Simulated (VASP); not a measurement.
## GdCd under changes of volume

One of the cells (27.101 Å³/atom); the others are scaled copies at fixed shape and fractional positions:

```
Gd Cd
1.0
     3.78449    0.00000    0.00000
     0.00000    3.78449    0.00000
     0.00000    0.00000    3.78449
Gd Cd
1 1
Direct
  0.50000 0.50000 0.50000
  0.00000 0.00000 0.00000
```

The cell comes from a database or a generator and needn't be the stable form of this composition.

* Program: VASP 6.6.1
* Functional: r2SCAN
* Potentials or basis: VASP PAW PBE potentials, release 64 (Gd, Cd)
* Cutoff: 520 eV
* k mesh: 7 × 7 × 7
* Occupations: fermi-dirac, width 0.05 eV
* Spin: collinear spin, ferromagnetic start
* Starting moments: [7.0, 0.0] μB

```csv
volume (Å³/atom),energy over the lowest point (meV/atom),pressure (GPa)
24.976,17.97,4.1
25.507,?,?
26.039,0.43,1.2
27.101,0.00,-1.1
27.633,5.11,-2.0
28.164,13.33,-3.0
```

Task: What does the run at 25.507 Å³/atom give?

Result: Energy over the lowest point 6.81 meV/atom; pressure 2.6 GPa.

Worked out: A Birch-Murnaghan fit of order 3 (a polynomial in V^(-2/3)) to the other rows has its minimum at 26.59 Å³/atom with B0 = V·E''(V) = 57 GPa and B' = 4.4. It gives 6.83 meV/atom at 25.507 Å³/atom, against the run's 6.81, and -dE/dV = 2.6 GPa, against 2.6.

Energies are extrapolated to zero smearing.

Caveats: the PAW data sets were made with another functional, which shifts forces and pressure a little; without U or exact exchange the f levels are misplaced, which can shift volumes.

Time and hardware: 6 timed runs behind this (r2SCAN equation of state; inputs of 2 atoms) needed 5.5 to 9.3 min of wall time each (median 7.3 min), on one MPI rank of Intel Xeon Platinum 8259CL (Skylake/Cascade Lake). Launch command: `mpirun -np 1 vasp_std > vasp.out`. The hosts were shared with other jobs, which can slow a run.
